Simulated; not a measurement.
Crystal: YbSe.

```xyz
2
Lattice="0.0000 2.9335 2.9335 2.9335 0.0000 2.9335 2.9335 2.9335 0.0000" Properties=species:S:1:pos:R:3 pbc="T T T"
Yb    0.0000    0.0000    0.0000
Se    2.9335    2.9335    2.9335
```

Base run:

- Program: an electronic-structure code
- Functional: PBEsol
- Potentials or basis: built-in PAW
- Cutoff: 420 eV (not typed: the program's choice for these potentials)
- k mesh: 8 × 8 × 8
- Occupations: fermi-dirac, width 0.05 eV
- Spin: collinear spin, ferromagnetic start
- Starting moments: [1.0, 0.0] μB

Its results: band gap on the k mesh none (metal or under the smearing width); pressure -3.6 GPa; net moment 0.00 μB per cell.

Task: The run is repeated on the same cell with these changes: hubbard terms from none to Yb f U = 4 eV; hubbard projectors from none to ortho-atomic (the default). What comes out?

Result: Band gap on the k mesh 0.36 eV, indirect (least direct gap 0.67 eV); pressure -1.2 GPa; net moment 0.00 μB per cell.

The U term pushes filled and empty states of the shell apart.

Caveats: spin-orbit coupling is left out, which moves the levels of the heavy elements; the PAW data sets come from PBE, with cores solved anew for the run's functional, which leaves a small shift of forces and pressure; without U or exact exchange the f levels are misplaced, which can close gaps and shift moments and volumes (some runs); the starting moments weren't kept (some runs); the magnetic or orbital state may not be the lowest (some runs).

A k mesh can miss the band edges.

Timing: of two timed runs behind this (inputs of 2 atoms), the shorter took 6 s of wall time and the longer 31 s, on 2 threads of Arm Neoverse V2. Launch command: `dft run input.yaml --threads 2 --pin off --max-ram 5632MiB --backend cpu --events-out ev --progress --plain --runs-dir out`. The hosts were shared, so the times are rough. The program was a development build.
